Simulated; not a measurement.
SbPb under strain

These are results of DFT PBE, scalar-relativistic, plane waves, PAW, not measurements. Run with 420 eV cutoff, 10×10×8 k-mesh, Gaussian smearing of 0.10 eV, no spin polarisation.

The relaxed crystal:

```xyz
4
Lattice="3.1914 3.1914 0.0000 -3.1914 3.1914 0.0000 0.0000 0.0000 6.3828" Properties=species:S:1:pos:R:3 pbc="T T T"
Sb    0.0000    3.1914    0.0000
Sb    0.0000    0.0000    3.1914
Pb    0.0000    0.0000    0.0000
Pb    0.0000    3.1914    3.1914
```

Deformation: c alone is stretched, the rest of the cell is held and the atoms relax, all within the symmetry that the strain leaves. Energies are extrapolated to zero smearing.

Spin–orbit coupling is left out, which can shift energies with elements as heavy as these.

Task: Give the structure at -2.0 %.

Result:
```xyz
4
Lattice="3.1914 3.1914 0.0000 -3.1914 3.1914 0.0000 0.0000 0.0000 6.2551" Properties=species:S:1:pos:R:3 pbc="T T T"
Sb    0.0000    3.1914    0.0000
Sb    0.0000    0.0000    3.1275
Pb    0.0000    0.0000    0.0000
Pb    0.0000    3.1914    3.1275
```
Space group I4/mmm (139), 4.2 meV/atom over the relaxed crystal.

Cost: 7 of the runs behind this (PBE single point; inputs of 4 atoms) needed 30 to 34 s of wall time each (median 32 s), on one thread (processor not recorded). The program was a development build.
